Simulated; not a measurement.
**CrB: strain energy, fitted**

CrB, Cmcm, a = 2.925 Å, b = 7.837 Å, c = 2.914 Å. The structure is a COD entry; whether it is the stable form wasn't checked. The program: PBE, PAW, 420 eV, Γ-centred 12×6×12 mesh on 8 atoms, Gaussian smearing 0.10 eV; no spin polarisation. Series: equal strain along all axes, cell held, atoms relaxed; x is the strain in per cent. y is the free energy over the unstrained cell, V0 = 8.349 Å³/atom.

```tsv
x (%)	y (meV/atom)
-6.0	308.38
-4.0	128.35
-2.0	30.09
0.0	0.00
2.0	26.39
4.0	99.09
6.0	?
```

Question: Fit y = c2 x² + c3 x³ to the other rows, turn c2 into a modulus, and predict the missing energy.

Answer: Least squares on the rows shown. y = 7.1284 x² − 0.23795 x³. In eV per unit strain² c2 is 71.28; the stiffness is B for this strain (E = 9/2 B V0 ε², shape held): 2 × 71.28 × 160.2 / (9 × 8.349) = 304 GPa. At x = 6.0 the fit asked for gives 205.23 meV/atom. The run gave 209.20 meV/atom, so the fit is 3.97 meV/atom too low, 1.3 % of the span of the series, against an rms of 0.50 meV/atom on the fitted rows. The row lies outside the fitted range. With a term in x⁴ added, a fit to the same known rows predicts 209.59 meV/atom, so most of the miss is curvature that the known rows already hold.

Spin polarisation was left out, and a magnetic state may lie lower.

Wall-clock times with 8 atoms in the input, where recorded: PBE single point, 27 s on one thread of Arm Neoverse V1; PBE relaxation (6 runs), 2.9 to 4.2 min each on one thread of Arm Neoverse N1. This isn't a like-for-like benchmark. The hosts were shared, so the times are rough. The program was a development build.
